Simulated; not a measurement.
Density of states of CaCd2As2 (P-3m1, a = 4.446 Å, b = 4.446 Å, c = 7.228 Å, α = 90.00°, β = 90.00°, γ = 120.00°), in states per eV and primitive cell, averaged over bins of 0.5 eV. The calculation used DFT PBE, scalar-relativistic, plane waves, PAW.

Cutoff 420 eV; k points 12×12×6 on the computed 5-atom cell (Γ-centred); Gaussian smearing, width 0.01 eV; no spin polarisation.

The cell is relaxed at this level. The states (both spins) are summed by tetrahedra on a 18×18×9 mesh at the self-consistent density. Energies are bin centres; the table starts no lower than −8 eV and ends at 6 eV, or lower where the solved bands end.

The gap is 0.21 eV at this level, with the zero inside it.

| E − E_F (eV) | total | As 4p | Cd 5s | Ca 4s | As 4s |
| --- | --- | --- | --- | --- | --- |
| -4.80 | 2.75 | 1.55 | 0.91 | 0.08 | 0.10 |
| -4.30 | 3.50 | 1.86 | 1.10 | 0.05 | 0.30 |
| -3.80 | 0.72 | 0.42 | 0.20 | 0.02 | 0.03 |
| -3.30 | 1.22 | 0.90 | 0.13 | 0.07 | 0.03 |
| -2.80 | 2.47 | 1.97 | 0.12 | 0.09 | 0.05 |
| -2.30 | 3.53 | 2.89 | 0.11 | 0.10 | 0.05 |
| -1.80 | 3.67 | 3.09 | 0.07 | 0.05 | 0.03 |
| -1.30 | 4.29 | 3.72 | 0.04 | 0.03 | 0.02 |
| -0.80 | 1.46 | 1.27 | 0.01 | 0.00 | 0.01 |
| -0.30 | 0.39 | 0.35 | 0.00 | 0.00 | 0.00 |
| 0.20 | 0.01 | 0.00 | 0.00 | 0.00 | 0.00 |
| 0.70 | 0.14 | 0.03 | 0.07 | 0.01 | 0.02 |
| 1.20 | 1.62 | 0.28 | 0.46 | 0.16 | 0.10 |
| 1.70 | 4.56 | 0.91 | 1.29 | 0.25 | 0.19 |
| 2.20 | 3.11 | 0.54 | 0.77 | 0.12 | 0.05 |
| 2.70 | 4.21 | 0.47 | 0.53 | 0.13 | 0.04 |
| 3.20 | 4.25 | 0.25 | 0.17 | 0.13 | 0.03 |
| 3.70 | 6.61 | 0.25 | 0.12 | 0.16 | 0.03 |
| 4.20 | 3.93 | 0.16 | 0.08 | 0.11 | 0.02 |
| 4.70 | 3.31 | 0.18 | 0.07 | 0.16 | 0.02 |
| 5.20 | 3.76 | 0.28 | 0.12 | 0.16 | 0.01 |

The columns after the total are the main Löwdin projections on the occupied valence shells of the potentials; 1 other is left out. The rest of the total lies in those, in shells that are empty in the free atom, which aren't projected, and between the atoms.

Cost: 1 run of about 5.7 core-minutes, on Intel Xeon Processor @ 2.50GHz (Skylake/Cascade Lake) (shared hosts).